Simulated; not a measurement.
The system is TiClO.

```
CELL_PARAMETERS angstrom
3.38000 0.00000 0.00000
0.00000 3.79000 0.00000
0.00000 0.00000 8.03000
ATOMIC_POSITIONS crystal
Ti 0.50000 0.00000 0.87800
Ti 0.00000 0.50000 0.12200
Cl 0.00000 0.00000 0.68000
Cl 0.50000 0.50000 0.32000
O 0.00000 0.00000 0.06500
O 0.50000 0.50000 0.93500
```

Base run:

```yaml
Program: an electronic-structure code
Functional: BLYP
Potentials_or_basis: built-in PAW
Cutoff: "420 eV (not typed: the program's choice for these potentials)"
k_mesh: 8 × 7 × 4
Occupations: fermi-dirac, width 0.05 eV
Spin: no spin polarisation
```

Its results: band gap on the k mesh none (metal or under the smearing width); pressure 5.8 GPa; largest force 1.604 eV/Å.

Task: The run is repeated on the same cell with these changes: functional from BLYP to RPBE. What comes out?

Result: Band gap on the k mesh none (metal or under the smearing width); pressure 5.4 GPa; largest force 1.588 eV/Å.

Caveats: the cell's inner coordinates are idealised or old, which leaves forces on the atoms; this functional lacks dispersion, which binds the layers, so the pressure and a relaxed spacing across them are unreliable; semilocal functionals often make such compounds metallic where correlation or magnetic order opens a gap, which also shifts bond lengths; the PAW data sets come from PBE, with cores solved anew for the run's functional, which leaves a small shift of forces and pressure.

Wall-clock times with 6 atoms in the input: BLYP band structure, 31 s; RPBE band structure, 44 s. They ran on 2 threads of Intel Xeon at 2.5 GHz (Skylake/Cascade Lake). Launch command: `dft run input.yaml --threads 2 --pin off --max-ram 5632MiB --backend cpu --events-out ev --progress --plain --runs-dir out`. This isn't a like-for-like benchmark. The hosts were shared with other jobs. The program was a development build.
